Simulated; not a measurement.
## BiF₃: what symmetry allows forces and stress to be

```
Bi F
1.0
    -0.04894    2.79925    2.95794
     2.98767   -0.04894    2.95794
     2.93873    2.75030    0.00000
Bi F
1 3
Direct
  0.00630 0.00630 0.99370
  0.51274 0.51274 0.48726
  0.23563 0.23563 0.26437
  0.74534 0.74534 0.75466
```

Computed with DFT PBEsol, scalar-relativistic, plane waves, PAW.

Plane waves to 420 eV, a k mesh through Γ of 8×8×8 on the computed 4-atom cell and Gaussian smearing (0.02 eV); no spin polarisation.

This distorted cell has space group C2, with 2 operations.

Task: Without a calculation: in which directions can each atom feel a force?

Result: A force must be left unchanged by every operation that keeps its atom in place, so it lies in the space that those operations leave fixed. Atoms that the group maps onto each other feel forces of one size.
```csv
atom,site symmetry,operations at the site,equivalent to atom,allowed force (Cartesian)
Bi1,2,2,1,"along (0.00, 0.00, 1.00)"
F2,2,2,2,"along (0.00, 0.00, 1.00)"
F3,2,2,3,"along (0.00, 0.00, 1.00)"
F4,2,2,4,"along (0.00, 0.00, 1.00)"
```

That leaves 4 independent force components of 12, tied by 1 condition that the forces sum to zero, so 3 remain. A relaxation in this cell that keeps the symmetry moves the atoms in these directions alone.

Task: And the stress tensor?

Result: It must be invariant under the point group, which leaves 4 independent components: yz, xz vanish.

Task: Do the computed values obey this?

Result: Yes. Forces (eV/Å):
```
Bi1  0.000  0.000 -0.082
F2   0.000  0.000 -0.621
F3   0.000  0.000  0.380
F4   0.000  0.000  0.323
```

Stress (GPa, compression positive, xx yy zz yz xz xy): -6.71 -8.67 -7.40 0.00 0.00 1.55. The program imposes the same operations on density, forces and stress, so this confirms the analysis and is no independent test of the calculation.

Spin–orbit coupling is left out, which can shift energies with elements as heavy as these.

Timing: the PBEsol single point behind this (4 atoms in its input) took 15 s of wall time on one thread (processor not recorded). The program was a development build.
